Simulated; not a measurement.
The system is GeSe.

```xyz
8
Lattice="10.7900 0.0000 0.0000 0.0000 3.8200 0.0000 0.0000 0.0000 4.3800" Properties=species:S:1:pos:R:3 pbc="T T T"
Se    1.5969    0.9550    2.2031
Se    6.9919    0.9550    4.3669
Se    3.7981    2.8650    0.0131
Se    9.1931    2.8650    2.1769
Ge    9.4844    0.9550    0.4643
Ge    4.0894    0.9550    1.7257
Ge    6.7006    2.8650    2.6543
Ge    1.3056    2.8650    3.9157
```

Base run:

| Item | Value |
| --- | --- |
| Program | unnamed code |
| Functional | revPBE |
| Potentials or basis | built-in PAW |
| Cutoff | 420 eV (not typed: the program's choice for these potentials) |
| k mesh | 3 × 7 × 6 |
| Occupations | fermi-dirac, width 0.05 eV |
| Spin | no spin polarisation |

Its results: band gap on the k mesh 0.66 eV, indirect (least direct gap 0.76 eV); pressure 4.5 GPa; largest force 0.265 eV/Å.

**Question.** The run is repeated on the same cell with these changes: functional from revPBE to RPBE. What comes out?

**Answer.** Band gap on the k mesh 0.67 eV, indirect (least direct gap 0.77 eV); pressure 5.0 GPa; largest force 0.270 eV/Å.

Caveats: the PAW data sets come from PBE, with cores solved anew for the run's functional, which leaves a small shift of forces and pressure.

Wall times with 8 atoms in the input: revPBE band structure, 23 s; RPBE band structure, 24 s. They ran on 4 threads of Intel Xeon at 2.7 GHz. Launch command: `dft run input.yaml --threads 4 --pin off --max-ram 11264MiB --backend cpu --events-out ev --progress --plain --runs-dir out`. Each time covers all that its run computed. The hosts were shared, and the program was a development build.
